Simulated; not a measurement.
# Na2S5: a trial structure relaxed

Aim: relax Na2S5 from this start, structure listed in a database for this formula (Pnma, No. 62), and see where it ends.

Program: an electronic-structure code. Level of theory: DFT PBE, scalar-relativistic, plane waves, PAW. These are calculated values, not measurements.

## Step 1: The system as given

It takes space group Pnma (No. 62, orthorhombic). The conventional cell has a = 7.647 Å, b = 14.511 Å, c = 5.791 Å, α = 90.00°, β = 90.00°, γ = 90.00°. Na (site symmetry m) has 7 S at 2.85 to 3.00 Å as nearest neighbours. Na (site symmetry -1) has 6 S at 2.88 to 3.00 Å as nearest neighbours. Around S (site symmetry 1) lie 2 S at 2.06 to 2.07 Å. S (site symmetry m) has 2 S at 2.07 Å and 1 Na at 2.90 Å as nearest neighbours. S (site symmetry 1) is surrounded by 1 S at 2.06 Å and 4 Na at 2.85 to 3.00 Å.

Coordinates:

```cif
data_structure
_symmetry_space_group_name_H-M 'Pnma'
_symmetry_Int_Tables_number 62
_cell_length_a 7.6474
_cell_length_b 14.5105
_cell_length_c 5.7907
_cell_angle_alpha 90.000
_cell_angle_beta 90.000
_cell_angle_gamma 90.000
_cell_volume 642.57
loop_
_atom_site_label
_atom_site_type_symbol
_atom_site_symmetry_multiplicity
_atom_site_Wyckoff_symbol
_atom_site_fract_x
_atom_site_fract_y
_atom_site_fract_z
_atom_site_occupancy
Na1 Na 4 c 0.94769 0.75000 0.20169 1
Na2 Na 4 a 0.00000 0.50000 0.00000 1
S1 S 8 d 0.45727 0.13412 0.11011 1
S2 S 4 c 0.35790 0.25000 0.27136 1
S3 S 8 d 0.29673 0.39733 0.83581 1
```

## Step 2: Quick check of gap, pressure and forces

The input, input.yaml:

```yaml
crystal:
  lattice:
    - [7.64736737, 0.0, 0.0]
    - [0.0, 14.51053462, 0.0]
    - [0.0, 0.0, 5.79066164]
  atoms:
    - { symbol: Na, position: [0.94769153, 0.75, 0.20169499] }
    - { symbol: Na, position: [0.55230847, 0.25, 0.70169499] }
    - { symbol: Na, position: [0.44769153, 0.75, 0.29830501] }
    - { symbol: Na, position: [0.05230847, 0.25, 0.79830501] }
    - { symbol: Na, position: [0.0, 0.5, 0.0] }
    - { symbol: Na, position: [0.5, 0.5, 0.5] }
    - { symbol: Na, position: [0.5, 0.0, 0.5] }
    - { symbol: Na, position: [0.0, 0.0, 0.0] }
    - { symbol: S, position: [0.45727314, 0.13411589, 0.11011277] }
    - { symbol: S, position: [0.04272686, 0.86588411, 0.61011277] }
    - { symbol: S, position: [0.95727314, 0.36588411, 0.38988723] }
    - { symbol: S, position: [0.54272686, 0.63411589, 0.88988723] }
    - { symbol: S, position: [0.54272686, 0.86588411, 0.88988723] }
    - { symbol: S, position: [0.95727314, 0.13411589, 0.38988723] }
    - { symbol: S, position: [0.04272686, 0.63411589, 0.61011277] }
    - { symbol: S, position: [0.45727314, 0.36588411, 0.11011277] }
    - { symbol: S, position: [0.35790271, 0.25, 0.27135967] }
    - { symbol: S, position: [0.14209729, 0.75, 0.77135967] }
    - { symbol: S, position: [0.85790271, 0.25, 0.22864033] }
    - { symbol: S, position: [0.64209729, 0.75, 0.72864033] }
    - { symbol: S, position: [0.29673246, 0.39732761, 0.83580923] }
    - { symbol: S, position: [0.20326754, 0.60267239, 0.33580923] }
    - { symbol: S, position: [0.79673246, 0.10267239, 0.66419077] }
    - { symbol: S, position: [0.70326754, 0.89732761, 0.16419077] }
    - { symbol: S, position: [0.70326754, 0.60267239, 0.16419077] }
    - { symbol: S, position: [0.79673246, 0.39732761, 0.66419077] }
    - { symbol: S, position: [0.20326754, 0.89732761, 0.33580923] }
    - { symbol: S, position: [0.29673246, 0.10267239, 0.83580923] }
basis:
  ecutwfc: 420
kpoints:
  mp_grid: { grid: [4, 2, 4] }
hamiltonian:
  xc: pbe
scf:
  occupations: { method: gaussian, width: 0.1 }
  lower_state_search: "off"
output:
  forces: true
  stress: true
  eigenvalues: true
```

Run with:

```bash
$ dft run input.yaml --threads 1 --pin off --max-ram 2560MiB --backend cpu --events-out ev --progress --plain --runs-dir out
```

The log of the run, shortened:

```text
[...]
SCF converged after 7 iterations
Free energy (F): -29946.422589 eV
[...]
E sigma→0 (E₀):  -29946.422589 eV
Fermi energy:    4.775057 eV
[...]
--- Forces (eV/Å), atoms counted from 1 ---
  atom   1  Na    -0.02036155     0.00000000     0.00045718
  atom   2  Na     0.02036155     0.00000000     0.00045718
  atom   3  Na    -0.02036155     0.00000000    -0.00045718
  atom   4  Na     0.02036155     0.00000000    -0.00045718
  atom   5  Na    -0.00000000    -0.00000000     0.00000000
  atom   6  Na     0.00000000    -0.00000000    -0.00000000
  atom   7  Na     0.00000000     0.00000000    -0.00000000
  atom   8  Na    -0.00000000     0.00000000     0.00000000
[...]
--- Stress (GPa, compression-positive) ---
        1.673152       0.000000       0.000000
        0.000000       1.950127       0.000000
        0.000000       0.000000       2.060672
  P = ⅓ Tr σ = 1.8947 GPa (18.947 kbar)
--- Band table (eV; the first three rows and the last of 18) ---
[...]
```

It took 1.8 min on 1 thread of Arm Neoverse V1, shared host; peak memory 1.4 GiB.

From the probe: pressure 1.9 GPa, largest force 0.34 eV/Å, gap on this mesh 1.77 eV. By this gap the next run takes a mesh of 4×2×6 and a smearing of 0.02 eV.

## Step 3: The relaxation

input.yaml, as its differences from that of step 2:

```diff
@@ -37,3 +37,3 @@
 kpoints:
-  mp_grid: { grid: [4, 2, 4] }
+  mp_grid: { grid: [4, 2, 6] }
 hamiltonian:
@@ -41,4 +41,3 @@
 scf:
-  occupations: { method: gaussian, width: 0.1 }
-  lower_state_search: "off"
+  occupations: { method: gaussian, width: 0.02 }
 output:
@@ -47 +46,6 @@
   eigenvalues: true
+relax:
+  adjacent_minimum: "off"
+  f_tol: 0.01
+  max_steps: 80
+  cell: { stress_tol: 0.05 }
```

Run with:

```bash
$ dft run input.yaml --threads 1 --pin off --max-ram 2560MiB --backend cpu --events-out ev --progress --plain --runs-dir out
```

The log of the run:

```text
Warning: RAYON_NUM_THREADS=1 ignored (pool sized by the plan → 1); use --threads N
Engine: dft, aarch64-unknown-linux-gnu
Pseudopotentials: kind: paw
Pseudopotential: Na, paw, valence charge 9, recommended cutoff 420 eV (normal), Na.paw
Pseudopotential: S, paw, valence charge 6, recommended cutoff 420 eV (normal), S.paw
Functional definition: PBE
  parameter kappa = 0.804
  parameter beta = 0.06672455060314922
  exchange = pbe_x(kappa = kappa, mu = beta*pi^2/3)
  correlation = pbe_c(beta = beta)
Crystal: 28 atoms, lattice volume = 642.575 Å³
Basis set: ecut = 420 eV, 12563 PW (Γ), exchange–correlation on 108×200×80 points (8 copies of the dense FFT grid, shifted against one another)
Bands: 124, of which v1, the nominal top of the filled ones, is band 96 counted from 1 (95 counted from 0)
Symmetry: 8 space group operations
Space group: Pnma (ITA 62), of the structure as read, at distance tolerance 8.6e-5 Å
k-points: 24 of 48
Non-local potential: Na, projectors of the file, l = 0: 3, l = 1: 2, l = 2: 1
Non-local potential: S, projectors of the file, l = 0: 2, l = 1: 2, l = 2: 2
PAW form: soft (Blöchl's): semilocal exchange-correlation on the pseudo side does not see the compensation charge
PAW one-centre angular grid: Na, 110 points (default); XC on 64 Gauss nodes
PAW one-centre angular grid: S, 110 points (default); XC on 64 Gauss nodes
Initial density: superposition of atomic densities (neutral atoms: chi_scale 0, normalization atom), corrected by the library's trained network
Initial wavefunctions: pseudopotential atomic-orbital guess
Functional: x = pbe(κ = 0.804, μ = 0.2195149727645171), c = pbe(β = 0.06672455060314922)
SCF iter   1: F=—  HF=-29946.437768 eV  |F-HF|=—  |Δ(HF+E_count)|=         —  Δρ=2.55e-3  dr2=4.64e-2  ethr=1.77e-3  ⟨swp⟩=6.6  Hψ=12586  notcnv=0  defer=150
preconditioner: auto → Resta (q_TF=auto, 2.231 Å⁻¹)  ε∞=3.7  [insulator: Δε(μ)=1.772 eV  Ē_g=10.142 eV  σ=0.020 eV  W_gap=1.00  n_scr=122 (ndim 8)  ℏωp=16.6 eV  f_vac=0.010  D(μ)=0.00/eV (n_scr^D=0)  ε∞_Penn≈3.7]
SCF iter   2: F=—  HF=-29946.422708 eV  |F-HF|=—  |Δ(HF+E_count)|=   1.51e-2  Δρ=1.30e-3  dr2=1.24e-2  ethr=2.42e-5  ⟨swp⟩=2.6  Hψ=5071  notcnv=0  defer=460
SCF iter   3: F=—  HF=-29946.423245 eV  |F-HF|=—  |Δ(HF+E_count)|=   5.37e-4  Δρ=2.82e-4  dr2=5.20e-4  ethr=6.44e-6  ⟨swp⟩=2.0  Hψ=3989  notcnv=0  defer=460
SCF iter   4: F=—  HF=-29946.423237 eV  |F-HF|=—  |Δ(HF+E_count)|=   7.12e-6  Δρ=8.62e-5  dr2=7.56e-5  ethr=2.71e-7  ⟨swp⟩=2.1  Hψ=4721  notcnv=0  defer=460
SCF iter   5: F=—  HF=-29946.422650 eV  |F-HF|=—  |Δ(HF+E_count)|=   5.88e-4  Δρ=2.31e-5  dr2=5.76e-6  ethr=3.94e-8  ⟨swp⟩=2.0  Hψ=3452  notcnv=0  defer=460
SCF iter   6: F=—  HF=-29946.422655 eV  |F-HF|=—  |Δ(HF+E_count)|=   4.94e-6  Δρ=8.41e-6  dr2=4.70e-7  ethr=3.00e-9  ⟨swp⟩=2.0  Hψ=3636  notcnv=0  defer=460
SCF iter   7: F=-29946.422655 eV  HF=-29946.422655 eV  |F-HF|=1.37e-8  |Δ(HF+E_count)|=   3.28e-7  Δρ=1.92e-6  dr2=3.77e-8  ethr=5.21e-11  ⟨swp⟩=12.6  Hψ=15211  notcnv=0
SCF 1 converged in 7 iterations: F = -29946.422655 eV  dr2 = 3.77e-8
relax step   1: F+E_penalty+E_count = -29946.42265493 eV  Δ(F+E_penalty+E_count) = +0.000e0 eV  max|allowed force component| = 2.656e-1 eV/Å  Δτ_max = 0.0000 Å  P = +1.894 GPa  Ω = 642.575 Å³  (7 SCF iters, dr2 threshold 1.00e-7 eV, accepted)
[... 13 lines left out ...]
relax step   2: F+E_penalty+E_count = -29946.59175117 eV  Δ(F+E_penalty+E_count) = -1.691e-1 eV  max|allowed force component| = 1.236e-1 eV/Å  Δτ_max = 0.0263 Å  P = +0.316 GPa  Ω = 674.742 Å³  energy of the carried Pulay correction = -9.543e-4 eV  (6 SCF iters, dr2 threshold 2.80e-6 eV, accepted)
[... 11 lines left out ...]
relax step   3: F+E_penalty+E_count = -29946.60274000 eV  Δ(F+E_penalty+E_count) = -1.099e-2 eV  max|allowed force component| = 1.994e-2 eV/Å  Δτ_max = 0.0261 Å  P = +0.023 GPa  Ω = 682.684 Å³  energy of the carried Pulay correction = -1.183e-3 eV  (6 SCF iters, dr2 threshold 9.55e-7 eV, accepted)
[... 12 lines left out ...]
relax step   4: F+E_penalty+E_count = -29946.60414081 eV  Δ(F+E_penalty+E_count) = -1.401e-3 eV  max|allowed force component| = 1.110e-2 eV/Å  Δτ_max = 0.0094 Å  P = -0.020 GPa  Ω = 683.892 Å³  energy of the carried Pulay correction = -1.217e-3 eV  (7 SCF iters, dr2 threshold 2.49e-8 eV, accepted)
[... 10 lines left out ...]
relax step   5: F+E_penalty+E_count = -29946.60432480 eV  Δ(F+E_penalty+E_count) = -1.840e-4 eV  max|allowed force component| = 5.447e-3 eV/Å  Δτ_max = 0.0059 Å  P = -0.007 GPa  Ω = 684.046 Å³  energy of the carried Pulay correction = -1.222e-3 eV  (6 SCF iters, dr2 threshold 7.70e-9 eV, accepted)
[... 11 lines left out ...]
relax step   6: F+E_penalty+E_count = -29946.60571250 eV  Δ(F+E_penalty+E_count) = -1.388e-3 eV  max|allowed force component| = 5.646e-3 eV/Å  Δτ_max = 0.0000 Å  P = -0.004 GPa  Ω = 684.046 Å³  stress off target by 8.04e-3 GPa  SCF on the basis re-selected at this cell (its energy is not comparable with the rows above)  (7 SCF iters)
basis re-selected at this cell: Δ(F+E_penalty+E_count) = -1.388e-3 eV, ΔP = +0.002 GPa vs the last step (what re-selecting the basis moved, of the pressure what is left beyond the Pulay correction that the steps carried, after the strain that the cell walked since its last selection, with what the two solves' SCF thresholds leave and, on support functions, any second-order correction that the steps lacked; it is no measure of the basis error at this ecutwfc). This SCF's stress stands 8.04e-3 GPa from its target on what of the cell is left free (relax.cell.stress_tol is 5.00e-2 GPa) and its largest allowed force component is 5.65e-3 eV/Å (relax.f_tol is 1.00e-2 eV/Å): within both
SCF converged after 7 iterations
Free energy (F): -29946.605713 eV
Harris-Foulkes:  -29946.605713 eV  (|F-HF|=7.28e-12)
Internal energy: -29946.605713 eV  (E = F + TS)
E sigma→0 (E₀):  -29946.605713 eV
Fermi energy:    4.207746 eV
--- Per-component energies (eV) ---
  E_band       = -2055.759083
  E_kinetic    = 3096.472078
  E_local      = -14253.890677  (includes V_loc(G=0)·N_el)
  E_nonlocal   = 1494.841004
  E_hartree    = 5083.999900
  E_xc         = -2249.813988
  E_vxc        = -2142.821291  (∫ρ·V_xc dr)
  E_paw        = -14110.740875  (= ΣΔE_a)
  E_vpaw       = -418.360104  (= ΣTr[D̂ρ^β])
  E_aug_tail   = -0.000224  (compensation charges beyond the density's cutoff)
  E_ewald      = -9007.472931
  E_smearing   = -0.000000  (= −TS)
  E_closure    = 0.000000  (closes the sum)
  Σ components = -29946.605713   (vs F -29946.605713, Δ=0.00e0)
--- Forces (eV/Å), atoms counted from 1 ---
  atom   1  Na    -0.00081587     0.00000000    -0.00055889
  atom   2  Na     0.00081587     0.00000000    -0.00055889
  atom   3  Na    -0.00081587    -0.00000000     0.00055889
  atom   4  Na     0.00081587    -0.00000000     0.00055889
  atom   5  Na     0.00000000     0.00000000    -0.00000000
  atom   6  Na     0.00000000    -0.00000000     0.00000000
  atom   7  Na     0.00000000    -0.00000000    -0.00000000
  atom   8  Na     0.00000000     0.00000000    -0.00000000
  atom   9  S     -0.00161326     0.00249555     0.00194405
  atom  10  S      0.00161326    -0.00249555     0.00194405
  atom  11  S     -0.00161326    -0.00249555    -0.00194405
  atom  12  S      0.00161326     0.00249555    -0.00194405
  atom  13  S      0.00161326    -0.00249555    -0.00194405
  atom  14  S     -0.00161326     0.00249555    -0.00194405
  atom  15  S      0.00161326     0.00249555     0.00194405
  atom  16  S     -0.00161326    -0.00249555     0.00194405
  atom  17  S     -0.00113683     0.00000000    -0.00564593
  atom  18  S      0.00113683     0.00000000    -0.00564593
  atom  19  S     -0.00113683    -0.00000000     0.00564593
  atom  20  S      0.00113683    -0.00000000     0.00564593
  atom  21  S      0.00046089     0.00009870     0.00119298
  atom  22  S     -0.00046089    -0.00009870     0.00119298
  atom  23  S      0.00046089    -0.00009870    -0.00119298
  atom  24  S     -0.00046089     0.00009870    -0.00119298
  atom  25  S     -0.00046089    -0.00009870    -0.00119298
  atom  26  S      0.00046089     0.00009870    -0.00119298
  atom  27  S     -0.00046089     0.00009870     0.00119298
  atom  28  S      0.00046089    -0.00009870     0.00119298
  max |Σ_I F_I| component: 9.22e-19 eV/Å
--- Stress (GPa, compression-positive) ---
       -0.000432      -0.000000      -0.000000
       -0.000000      -0.004698       0.000000
       -0.000000       0.000000      -0.008039
  P = ⅓ Tr σ = -0.0044 GPa (-0.044 kbar)
--- Band table (eV; the first three rows and the last of 24) ---
  k-point 0: bands = ["-47.9757", "-47.9757", "-47.9755", "-47.9755", "-47.7700", "-47.7700", "-47.7700", "-47.7700", "-19.9149", "-19.9149", "-19.9136", "-19.9136", "-19.8915", "-19.8915", "-19.8843", "-19.8841", "-19.8819", "-19.8817", "-19.8802", "-19.8802", "-19.7110", "-19.7110", "-19.7107", "-19.7107", "-19.6820", "-19.6820", "-19.6817", "-19.6816", "-19.6702", "-19.6701", "-19.6698", "-19.6697", "-12.9012", "-12.8783", "-12.7354", "-12.7267", "-11.4697", "-11.3922", "-11.3255", "-11.3031", "-9.5870", "-9.4999", "-9.4200", "-9.4179", "-7.4379", "-7.4373", "-7.4244", "-7.3812", "-6.3291", "-6.3026", "-6.0174", "-5.9608", "-2.8302", "-2.7263", "-2.4581", "-2.4237", "-1.9674", "-1.8807", "-1.8096", "-1.6048", "-1.4904", "-1.4561", "-1.2185", "-1.1487", "-1.0038", "-0.7539", "-0.5931", "-0.5912", "-0.3081", "-0.1578", "0.0192", "0.1533", "0.2672", "0.3439", "0.4684", "0.5054", "1.2594", "1.3960", "1.4247", "1.4389", "1.4535", "1.6039", "1.6320", "1.7158", "1.8006", "1.8428", "2.1281", "2.2903", "2.3971", "2.6740", "2.7720", "2.7987", "2.8864", "2.9949", "3.0565", "3.3209", "5.1933", "5.4582", "5.5415", "5.6101", "5.9686", "5.9798", "6.0623", "6.1215", "6.2290", "6.3124", "6.3268", "6.4619", "6.6429", "6.7687", "6.9261", "7.0536", "7.1098", "8.0512", "8.1228", "8.3868", "8.7972", "8.8608", "9.1483", "9.1817", "9.4436", "9.5250", "9.5367", "9.6722"]
[... 3 lines left out ...]
--- Relaxed structure (5 steps of the walk, 5 accepted, 1 SCFs on fresh bases) ---
  F+E_penalty+E_count = -29946.60571250 eV   max|allowed force component| = 5.646e-3 eV/Å   (the final SCF, on the basis selected at the relaxed cell)
  cell:  # Å, volume = 684.0463 Å³
    - [7.841456669329592, 0.0, 0.0]
    - [0.0, 14.792108599818913, 0.0]
    - [0.0, 0.0, 5.897374096073637]
  atoms:
    - { symbol: Na, position: [0.9483849589045386, 0.75, 0.20116454481806093] }
    - { symbol: Na, position: [0.5516150410954612, 0.25, 0.7011645448180612] }
    - { symbol: Na, position: [0.44838495890453867, 0.75, 0.29883545518193905] }
    - { symbol: Na, position: [0.05161504109546128, 0.25, 0.7988354551819388] }
    - { symbol: Na, position: [1.2152105461682771e-20, 0.5, -4.279608356209394e-20] }
    - { symbol: Na, position: [0.49999999999999994, 0.5, 0.49999999999999994] }
    - { symbol: Na, position: [0.49999999999999994, 1.3342549800620984e-21, 0.49999999999999994] }
    - { symbol: Na, position: [1.2152105461682848e-20, 1.3342549800620753e-21, -4.2796083562094675e-20] }
    - { symbol: S, position: [0.4514531663309684, 0.13517204930004992, 0.10681798332075755] }
    - { symbol: S, position: [0.04854683366903155, 0.8648279506999501, 0.6068179833207575] }
    - { symbol: S, position: [0.9514531663309683, 0.36482795069995005, 0.3931820166792424] }
    - { symbol: S, position: [0.5485468336690317, 0.6351720493000499, 0.8931820166792425] }
    - { symbol: S, position: [0.5485468336690317, 0.8648279506999501, 0.8931820166792425] }
    - { symbol: S, position: [0.9514531663309683, 0.13517204930004992, 0.3931820166792424] }
    - { symbol: S, position: [0.04854683366903155, 0.6351720493000499, 0.6068179833207575] }
    - { symbol: S, position: [0.4514531663309684, 0.36482795069995005, 0.10681798332075755] }
    - { symbol: S, position: [0.35425500543177785, 0.25, 0.2680697476728373] }
    - { symbol: S, position: [0.14574499456822212, 0.75, 0.7680697476728372] }
    - { symbol: S, position: [0.8542550054317778, 0.25, 0.23193025232716263] }
    - { symbol: S, position: [0.6457449945682221, 0.75, 0.7319302523271626] }
    - { symbol: S, position: [0.29351912153362236, 0.39680210909617736, 0.835333060276087] }
    - { symbol: S, position: [0.20648087846637758, 0.6031978909038226, 0.3353330602760872] }
    - { symbol: S, position: [0.7935191215336223, 0.10319789090382264, 0.6646669397239129] }
    - { symbol: S, position: [0.7064808784663775, 0.8968021090961773, 0.1646669397239128] }
    - { symbol: S, position: [0.7064808784663775, 0.6031978909038226, 0.1646669397239128] }
    - { symbol: S, position: [0.7935191215336223, 0.39680210909617736, 0.6646669397239129] }
    - { symbol: S, position: [0.20648087846637758, 0.8968021090961773, 0.3353330602760872] }
    - { symbol: S, position: [0.29351912153362236, 0.10319789090382264, 0.835333060276087] }
```

Wall time 19 min (1 thread of Arm Neoverse V1, shared host); peak memory 1.6 GiB.

Step by step:

| step | E - E(step 1) (eV/cell) | largest force component (eV/Å) | pressure (GPa) | volume (Å³) |
| --- | --- | --- | --- | --- |
| 1 | 0.0000 | 0.2656 | 1.89 | 642.57 |
| 2 | -0.1691 | 0.1236 | 0.32 | 674.74 |
| 3 | -0.1801 | 0.0199 | 0.02 | 682.68 |
| 4 | -0.1815 | 0.0111 | -0.02 | 683.89 |
| 5 | -0.1817 | 0.0054 | -0.01 | 684.05 |
| 6 | -0.1831 | 0.0056 | 0.00 | 684.05 |

Step 1 is the start. Step 6 repeats the geometry before it on a plane-wave basis chosen anew for that cell, so its energy need not be comparable with the rows above.

|  | before | after | change |
| --- | --- | --- | --- |
| a (Å) | 7.647 | 7.841 | +2.5 % |
| b (Å) | 14.511 | 14.792 | +1.9 % |
| c (Å) | 5.791 | 5.897 | +1.8 % |
| volume (Å³/atom) | 22.95 | 24.43 | +6.5 % |
| shortest distance (Å) | 2.059 | 2.079 | +1.0 % |
| space group (0.01 Å) | Pnma | Pnma | same |

The run keeps the 8 symmetry operations of the start, so it could not have lowered the symmetry.

(Part 1 of 3 ends here.)
